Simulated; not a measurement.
# Pb: the effect of functional

The system is Pb.

```
Pb
1.0
     2.97658   -1.71459    0.00000
     2.97658    1.71459    0.00000
    -2.07228    0.00000    5.97080
Pb
2
Direct
  0.90851 0.90851 0.72629
  0.09149 0.09149 0.27371
```

This isn't the form of Pb at room conditions, which is fcc.

The cell isn't the ideal one: volume scaled by 0.94.

Alike in all runs:

| Item | Value |
| --- | --- |
| Program | unnamed code |
| Task | single point |
| Potentials or basis | all-electron LAPW, scalar-relativistic |
| Cutoff | 184 eV (chosen from the basis error) |
| Basis error allowed | 0.001 eV/atom |
| k mesh | 9 × 9 × 5 |
| Occupations | fermi-dirac, width 0.05 eV |
| Spin | no spin polarisation |

```tsv
functional	pressure (GPa)	largest force (eV/Å)
LDA	-0.7	0.07
PBEsol	0.9	0.04
r2SCAN	?	?
```

Problem. What does the run with functional r2SCAN give?

Solution. Pressure 2.6 GPa; largest force 0.04 eV/Å.

Timing: 3 timed runs behind this (inputs of 2 atoms) needed 24 to 30 s of wall time each, on one thread of Intel Xeon Platinum 8488C (Sapphire Rapids). The hosts were shared with other jobs. The program was a development build.
